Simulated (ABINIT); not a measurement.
# MgB2 (P6/mmm) in ABINIT: a series of runs

The runs below take MgB2 through equation of state, with RPBE+D3(BJ), rPW86PBE.

All numbers are computed with ABINIT 10.8.3 (patched build); they aren't measurements. Logs are shortened: lines on timing, memory, paths and dates and some standing lists are left out, and cuts for length are marked. The log counts tension as positive stress, the text compression.

## 1. The structure

The structure is hexagonal, space group P6/mmm (No. 191). Conventional cell: a = 3.085 Å, b = 3.085 Å, c = 3.523 Å, α = 90.00°, β = 90.00°, γ = 120.00°. Around Mg (site symmetry 6/mmm) lie 12 B at 2.51 Å. B (site symmetry -6m2) is surrounded by 3 B at 1.78 Å.

## 2. Equation of state, RPBE+D3(BJ)

run.py reads:

```python
import json, os
import numpy as np
from ase.eos import EquationOfState
from ase.units import GPa
from ase.calculators.mixing import SumCalculator
from dftd3.ase import DFTD3
from ase.calculators.abinit import Abinit, AbinitProfile
from ase import Atoms

atoms = Atoms(['Mg', 'B', 'B'],
              cell=[[3.085, 0.0, 0.0], [-1.5425, 2.6716883707, 0.0], [0.0, 0.0, 3.523]],
              scaled_positions=[[0.0, 0.0, 0.0], [0.6666666667, 0.3333333333, 0.5], [0.3333333333, 0.6666666667, 0.5]],
              pbc=True)

profile = AbinitProfile(command='abinit', pp_paths=[os.path.abspath('pseudos')])
params = dict(
    pps='pawxml', xc='PBE',
    ecut=517.0163,
    pawecutdg=1034.0327,
    pawovlp=30,
    kptopt=1,
    ngkpt=[10, 10, 8],
    nshiftk=1,
    shiftk=[0.0, 0.0, 0.0],
    ixc=15,
    nband=12,
    occopt=3,
    tsmear=0.05,
    nstep=100,
    tolvrs=1e-09,
    prtwf=0,
    prtden=0,
)

cell0 = atoms.cell.copy()
volumes, energies = [], []
for i, x in enumerate([0.94, 0.96, 0.98, 1.0, 1.02, 1.04, 1.06]):
    atoms.set_cell(cell0 * x ** (1 / 3), scale_atoms=True)
    atoms.calc = SumCalculator([Abinit(profile=profile, directory=f'v{i}', **params), DFTD3(method='rpbe', damping='d3bj')])
    volumes.append(atoms.get_volume() / len(atoms))
    dft, disp = atoms.calc.mixer.calcs
    energies.append((dft.get_property('free_energy', atoms) + disp.get_property('energy', atoms)) / len(atoms))
    print(f'{x:5.2f} {volumes[-1]:10.5f} A^3/atom {energies[-1]:14.6f} eV/atom', flush=True)
    json.dump(dict(volumes=volumes, energies=energies), open('results.json', 'w'))
v0, e0, b0 = EquationOfState(volumes, energies, eos='murnaghan').fit()
print(f'V0 {v0:.4f} A^3/atom  E0 {e0:.6f} eV/atom  B0 {b0 / GPa:.2f} GPa')
```

Potentials or basis: JTH PAW PBE v2.0.

Command:

```
> python run.py
```

Standard output:

```text
0.94    9.09830 A^3/atom    -629.616765 eV/atom
 0.96    9.29188 A^3/atom    -629.600887 eV/atom
 0.98    9.48546 A^3/atom    -629.581400 eV/atom
 1.00    9.67904 A^3/atom    -629.558814 eV/atom
 1.02    9.87262 A^3/atom    -629.533389 eV/atom
 1.04   10.06620 A^3/atom    -629.505550 eV/atom
 1.06   10.25978 A^3/atom    -629.475188 eV/atom
V0 8.5136 A^3/atom  E0 -629.639233 eV/atom  B0 200.83 GPa
```

abinit.in:

```text
ecut 517.0163 eV
ixc 15
kptopt 1
natom 3
nband 12
ngkpt
10 10 8
nshiftk 1
nsppol 1
nstep 100
occopt 3
pawecutdg 1034.0327 eV
pawovlp 30
prtden 0
prtwf 0
shiftk
0.0 0.0 0.0
tolvrs 1e-09
tsmear 0.05 eV
#Definition of the unit cell
acell
1.00000000000000 1.00000000000000 1.00000000000000 Angstrom
rprim
3.14550555717254 0.00000000000000 0.00000000000000
-1.57275277858627 2.72408772028204 0.00000000000000
0.00000000000000 0.00000000000000 3.59209597339347
chkprim 0 # Allow non-primitive cells
#Definition of the atom types
ntypat 2
znucl 5 12
#Enumerate different atomic species
typat
 2 1 1
pseudos "./pseudos/B.GGA_PBE-JTH.xml,
./pseudos/Mg.GGA_PBE-JTH.xml"
#Definition of the atoms
xcart
0.00000000000000 0.00000000000000 0.00000000000000
2.97207201547430 1.71592657785792 3.39403880371763
-0.00000000029721 3.43185315623061 3.39403880371763
chkexit 1 # abinit.exit file in the running directory terminates after the current SCF
```

abinit.abo:

```text
.Version 10.8.3 of ABINIT
 Symmetries : space group P6/m m m (#191); Bravais hP (primitive hexag.)
================================================================================
 Values of the parameters that define the memory need of the present run
     intxc =       0    ionmov =       0      iscf =      17    lmnmax =       8
     lnmax =       4     mgfft =      30  mpssoang =       2    mqgrid =    3001
     natom =       3  nloc_mem =       2    nspden =       1   nspinor =       1
    nsppol =       1      nsym =      24    n1xccc =       1    ntypat =       2
    occopt =       3   xclevel =       2
       mpw =         834          nfft =       17280          nkpt =          70
 PAW method is used; the additional fine FFT grid is defined by:
   mgfftf=        40    nfftf =     51840
================================================================================
================================================================================

--------------------------------------------------------------------------------
------------- Echo of variables that govern the present computation ------------
--------------------------------------------------------------------------------
 -outvars: echo values of preprocessed input variables --------
            acell      1.8897261259E+00  1.8897261259E+00  1.8897261259E+00 Bohr
              amu      1.08110000E+01  2.43050000E+01
          chkexit           1
          chkprim           0
             ecut      1.89999986E+01 Hartree
                       outvar_i_n : Printing only first  50 k-points.
              ixc          15
                       outvar_i_n : Printing only first  50 k-points.
         kptrlatt       10    0    0      0   10    0      0    0    8
          kptrlen      5.43046209E+01
            natom           3
            nband          12
            ngfft          24      24      30
          ngfftdg          36      36      40
             nkpt          70
            nstep         100
             nsym          24
           ntypat           2
                       prtocc : prtvol=0, do not print more k-points.
           occopt           3
        pawecutdg      3.80000008E+01 Hartree
          pawovlp      3.0000000000E+01
         pawxcdev           0
           prtden           0
            prtwf           0
            rprim      3.1455055572E+00  0.0000000000E+00  0.0000000000E+00
                      -1.5727527786E+00  2.7240877203E+00  0.0000000000E+00
                       0.0000000000E+00  0.0000000000E+00  3.5920959734E+00
          spgroup         191
           tolvrs      1.00000000E-09
           tsmear      1.83746611E-03 Hartree
            typat      2  1  1
           useylm           1
                       outvars : Printing only first  50 k-points.
           xangst      0.0000000000E+00  0.0000000000E+00  0.0000000000E+00
                       1.5727527786E+00  9.0802924009E-01  1.7960479867E+00
                      -1.9036563344E-17  1.8160584802E+00  1.7960479867E+00
            xcart      0.0000000000E+00  0.0000000000E+00  0.0000000000E+00
                       2.9720720153E+00  1.7159265781E+00  3.3940388038E+00
                      -3.5973891099E-17  3.4318531562E+00  3.3940388038E+00
             xred      0.0000000000E+00  0.0000000000E+00  0.0000000000E+00
                       6.6666666667E-01  3.3333333333E-01  5.0000000000E-01
                       3.3333333333E-01  6.6666666667E-01  5.0000000000E-01
            znucl        5.00000   12.00000

================================================================================

 chkinp: Checking input parameters for consistency.

================================================================================
== DATASET  1 ==================================================================

--- !DatasetInfo
iteration_state: {dtset: 1, }
dimensions: {natom: 3, nkpt: 70, mband: 12, nsppol: 1, nspinor: 1, nspden: 1, mpw: 834, }
cutoff_energies: {ecut:  19.0, pawecutdg:  38.0, }
electrons: {nelect:   1.60000000E+01, charge:   0.00000000E+00, occopt:   3.00000000E+00, tsmear:   1.83746611E-03, }
meta: {optdriver: 0, ionmov: 0, optcell: 0, iscf: 17, paral_kgb: 0, }
...

 Exchange-correlation functional for the present dataset will be:
  GGA: RPBE functional - ixc=15
  Hammer, L. B. Hansen, and J. K. Norskov, PRB 59, 7413 (1999)

 Real(R)+Recip(G) space primitive vectors, cartesian coordinates (Bohr,Bohr^-1):
[... 82 lines left out ...]
pressure_GPa:  -6.2198E+00
xred      :
- [  0.0000E+00,   0.0000E+00,   0.0000E+00, Mg]
- [  6.6667E-01,   3.3333E-01,   5.0000E-01,  B]
- [  3.3333E-01,   6.6667E-01,   5.0000E-01,  B]
cartesian_forces: # hartree/bohr
- [  7.54985413E-30,   4.35891032E-30,  -0.00000000E+00, ]
- [ -1.50997083E-29,   1.74356413E-29,  -0.00000000E+00, ]
- [  7.54985413E-30,  -2.17945516E-29,  -0.00000000E+00, ]
force_length_stats: {min:   8.71782063E-30, max:   2.30651854E-29, mean:   1.82827305E-29, }
...

 Integrated electronic density in atomic spheres:
 ------------------------------------------------
 Atom  Sphere_radius  Integrated_density
    1        1.90158          8.22931429
    2        1.70617          1.75711427
    3        1.70617          1.75711427

================================================================================

 ----iterations are completed or convergence reached----

 Mean square residual over all n,k,spin=   12.565E-08; max=  53.744E-06
 reduced coordinates (array xred) for    3 atoms
       0.000000000000      0.000000000000      0.000000000000
       0.666666666667      0.333333333333      0.500000000000
       0.333333333333      0.666666666667      0.500000000000
 rms dE/dt=  7.7730E-29; max dE/dt=  1.3463E-28; dE/dt below (all hartree)
    1       0.000000000000      0.000000000000      0.000000000000
    2       0.000000000000     -0.000000000000      0.000000000000
    3       0.000000000000      0.000000000000      0.000000000000

 cartesian coordinates (angstrom) at end:
    1      0.00000000000000     0.00000000000000     0.00000000000000
    2      1.57275277858627     0.90802924009401     1.79604798669673
    3     -0.00000000000000     1.81605848018803     1.79604798669673

 cartesian forces (hartree/bohr) at end:
    1      0.00000000000000     0.00000000000000    -0.00000000000000
    2     -0.00000000000000     0.00000000000000    -0.00000000000000
    3      0.00000000000000    -0.00000000000000    -0.00000000000000
 frms,max,avg= 1.1254658E-29 2.1794552E-29   0.000E+00  0.000E+00  0.000E+00 h/b

 cartesian forces (eV/Angstrom) at end:
    1      0.00000000000000     0.00000000000000    -0.00000000000000
    2     -0.00000000000000     0.00000000000000    -0.00000000000000
    3      0.00000000000000    -0.00000000000000    -0.00000000000000
 frms,max,avg= 5.7873779E-28 1.1207209E-27   0.000E+00  0.000E+00  0.000E+00 e/A
 length scales=  1.889726125908  1.889726125908  1.889726125908 bohr
              =  1.000000000000  1.000000000000  1.000000000000 angstroms
 Fermi (or HOMO) energy (hartree) =   0.24413   Average Vxc (hartree)=  -0.38435
 Eigenvalues (hartree) for nkpt=  70  k points:
 kpt#   1, nband= 12, wtk=  0.00125, kpt=  0.0000  0.0000  0.0000 (reduced coord)
  -2.53033   -1.30165   -1.30165   -1.30091   -0.20219    0.13932    0.25509    0.25509
   0.29897    0.46589    0.46589    0.51429
      occupation numbers for kpt#   1
   2.00000    2.00000    2.00000    2.00000    2.00000    2.00000    0.00511    0.00511
   0.00000    0.00000    0.00000    0.00000
 prteigrs : prtvol=0 or 1, do not print more k-points.

--- !EnergyTerms
iteration_state     : {dtset: 1, }
comment             : Components of total free energy in Hartree
kinetic             :  6.87450873312323E+00
hartree             :  1.42129210425358E+01
xc                  : -3.47958277126954E+00
Ewald energy        : -3.62176319986654E+01
psp_core            :  1.53986330724507E+00
local_psp           : -4.35580054826637E+01
PAW spherical_terms : -8.64650107838255E+00
internal            : -6.92744282480771E+01
'-kT*entropy'       : -2.14792950501012E-04
total_energy        : -6.92746430410276E+01
total_energy_eV     : -1.88505906884186E+03
...

--- !EnergyTermsDC
iteration_state     : {dtset: 1, }
comment             : '"Double-counting" decomposition of free energy'
band_energy         : -1.23398380796757E+01
Ewald energy        : -3.62176319986654E+01
psp_core            :  1.53986330724507E+00
xc_dc               : -1.32948897298943E+01
PAW spherical_terms : -8.96193226791179E+00
internal            : -6.92744287689021E+01
'-kT*entropy'       : -2.14792950501012E-04
total_energy_dc     : -6.92746435618526E+01
total_energy_dc_eV  : -1.88505908301423E+03
...

--- !EnergyTermsWithPAWCore
iteration_state     : {dtset: 1, }
comment             : 'Components of total free energy, including PAW core contributions'
Total energy        : -2.50229542689961E+02
Total energy DC     : -2.50229543210786E+02
Total energy (eV)   : -6.80909273629173E+03
Total energy DC (eV): -6.80909275046410E+03
...

 Cartesian components of stress tensor (hartree/bohr^3)
  sigma(1 1)=  2.43580538E-04  sigma(3 2)=  0.00000000E+00
  sigma(2 2)=  2.43580538E-04  sigma(3 1)=  0.00000000E+00
  sigma(3 3)=  1.47060535E-04  sigma(2 1)=  0.00000000E+00

-Cartesian components of stress tensor (GPa)         [Pressure= -6.2198E+00 GPa]
- sigma(1 1)=  7.16638686E+00  sigma(3 2)=  0.00000000E+00
- sigma(2 2)=  7.16638686E+00  sigma(3 1)=  0.00000000E+00
- sigma(3 3)=  4.32667033E+00  sigma(2 1)=  0.00000000E+00

== END DATASET(S) ==============================================================
================================================================================

 -outvars: echo values of variables after computation  --------
            acell      1.8897261259E+00  1.8897261259E+00  1.8897261259E+00 Bohr
           etotal     -6.9274643562E+01
            fcart      7.5498541346E-30  4.3589103169E-30 -0.0000000000E+00
                      -1.5099708269E-29  1.7435641268E-29 -0.0000000000E+00
                       7.5498541346E-30 -2.1794551585E-29 -0.0000000000E+00
            rprim      3.1455055572E+00  0.0000000000E+00  0.0000000000E+00
                      -1.5727527786E+00  2.7240877203E+00  0.0000000000E+00
                       0.0000000000E+00  0.0000000000E+00  3.5920959734E+00
           strten      2.4358053844E-04  2.4358053829E-04  1.4706053546E-04
                       0.0000000000E+00  0.0000000000E+00  0.0000000000E+00
           xangst      0.0000000000E+00  0.0000000000E+00  0.0000000000E+00
                       1.5727527786E+00  9.0802924009E-01  1.7960479867E+00
                      -1.9036563344E-17  1.8160584802E+00  1.7960479867E+00
             xred      0.0000000000E+00  0.0000000000E+00  0.0000000000E+00
                       6.6666666667E-01  3.3333333333E-01  5.0000000000E-01
                       3.3333333333E-01  6.6666666667E-01  5.0000000000E-01
 Calculation completed.
```

It took 2.3 min on 1 thread of Arm Neoverse V1, shared host; peak memory 0.11 GiB.

Results:

* Equilibrium volume: 8.50 Å³/atom (rough: see the caveat)
* Bulk modulus at fixed shape and positions: 194 GPa (rough)

Energy against volume, from the lowest point:
| volume (Å³/atom) | energy (meV/atom) |
| --- | --- |
| 9.098 | 0.00 |
| 9.292 | 15.88 |
| 9.485 | 35.37 |
| 9.679 | 57.95 |
| 9.873 | 83.38 |
| 10.066 | 111.21 |
| 10.260 | 141.58 |

Caveat: pressures at fixed basis lie under the slope of the energies; the minimum lies near or beyond the end of the volumes run; the log and the count of SCF iterations are those of the last ABINIT call alone; the cell was scaled at fixed shape and fractional positions, which overstates the stiffness of a crystal with free parameters, most of all of layers and chains; the PAW data sets were made with another functional, which shifts forces and pressure a little.

## 3. Equation of state, rPW86PBE

run.abi reads:

```
# Datasets: one volume each
ndtset 7
getwfk -1
scalecart1 3*0.9795861087
scalecart2 3*0.9864848297
scalecart3 3*0.9932883884
scalecart4 3*1.0000000000
scalecart5 3*1.0066227096
scalecart6 3*1.0131594038
scalecart7 3*1.0196128224

# Pseudopotentials
pp_dirpath "./"
pseudos "Mg.GGA_PBE-JTH.xml, B.GGA_PBE-JTH.xml"

# Structure
acell 3*1.0 Angstrom
rprim
     3.0850000000     0.0000000000     0.0000000000
    -1.5425000000     2.6716883707     0.0000000000
     0.0000000000     0.0000000000     3.5230000000
ntypat 2
znucl 12 5
natom 3
typat 1 2 2
xred
     0.0000000000     0.0000000000     0.0000000000
     0.6666666667     0.3333333333     0.5000000000
     0.3333333333     0.6666666667     0.5000000000

# Plane-wave basis
ecut 19.0
pawecutdg 38.0
pawovlp 30

# k points
kptopt 1
ngkpt 10 10 8
nshiftk 1
shiftk 0.0 0.0 0.0

# Exchange and correlation
ixc -144130

# Bands and occupations
nband 12
occopt 3
tsmear 0.00183747

# SCF cycle
nstep 100
tolvrs 1.0e-9

# Output
iomode 3
prtwf 1
prtden 0
prteig 0
prtebands 0
```

Potentials or basis: JTH PAW PBE v2.0.

Command:

```
> abinit run.abi > log 2>&1
```

Wall time 2.1 min (1 thread of Arm Neoverse V1, shared host); peak memory 0.14 GiB.

It converged, with:

* Equilibrium volume: 9.69 Å³/atom
* Bulk modulus at fixed shape and positions: 148 GPa
* Pressure derivative of the bulk modulus: 3.6

Energy against volume, from the lowest point:
| volume (Å³/atom) | energy (meV/atom) |
| --- | --- |
| 9.098 | 18.45 |
| 9.292 | 8.08 |
| 9.485 | 2.07 |
| 9.679 | 0.00 |
| 9.873 | 1.53 |
| 10.066 | 6.34 |
| 10.260 | 14.16 |

Caveat: pressures at fixed basis lie under the slope of the energies; the cell was scaled at fixed shape and fractional positions, which overstates the stiffness of a crystal with free parameters, most of all of layers and chains; the PAW data sets were made with another functional, which shifts forces and pressure a little; the atomic spheres overlap.
